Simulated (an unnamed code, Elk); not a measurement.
## Code against code: Re (P6_3/mmc)

```xyz
2
Lattice="2.7608 0.0000 0.0000 -1.3804 2.3909 0.0000 0.0000 0.0000 4.4582" Properties=species:S:1:pos:R:3 pbc="T T T"
Re    0.0000    1.5939    1.1145
Re    1.3804    0.7970    3.3436
```

Cell and positions are as listed in the database, not relaxed. Both programs use LDA, scalar-relativistic bands, a 12×12×6 mesh for the density and a 20×20×12 mesh for the levels. Elk 11.2.3 with local patches: APW+lo, RKmax 7.5, extra and conduction local orbitals on the fine mesh. The unnamed code: LAPW with a basis error target of 1 meV/atom.

(1) How do the interband spectra along x compare, as means of ε₂ over windows of 3 eV (independent particles; Gaussian lines of σ = 0.15 eV in the unnamed code, Lorentzian lines of half width 0.11 eV in Elk)?

Results:

(1) 

```json
{"window (eV)": "3 to 6", "Elk": "21.09", "unnamed code": "21.70", "unnamed code/Elk": "1.03"}
{"window (eV)": "6 to 9", "Elk": "5.60", "unnamed code": "5.37", "unnamed code/Elk": "0.96"}
{"window (eV)": "9 to 12", "Elk": "3.67", "unnamed code": "3.64", "unnamed code/Elk": "0.99"}
{"window (eV)": "12 to 15", "Elk": "2.71", "unnamed code": "2.65", "unnamed code/Elk": "0.98"}
{"window (eV)": "15 to 18", "Elk": "4.02", "unnamed code": "4.17", "unnamed code/Elk": "1.04"}
{"window (eV)": "18 to 21", "Elk": "1.66", "unnamed code": "1.62", "unnamed code/Elk": "0.97"}
{"window (eV)": "21 to 24", "Elk": "0.94", "unnamed code": "0.93", "unnamed code/Elk": "0.99"}
{"window (eV)": "24 to 27", "Elk": "0.52", "unnamed code": "0.50", "unnamed code/Elk": "0.97"}
```

Lorentzian tails move some weight between windows, most of all next to a gap or a strong peak.

Known limits: cell far from its zero-pressure volume under this functional; no spin-orbit coupling on heavy atoms; these sums move with the mesh, by several per cent and more for small sheets; Fermi surface not resolved by the mesh.

Wall times with 2 atoms in the input: LDA band structure in the unnamed code, 8.4 min on one thread of Arm Neoverse V2. Each time covers all that its run computed. The hosts were shared with other jobs. The unnamed code was a development build.
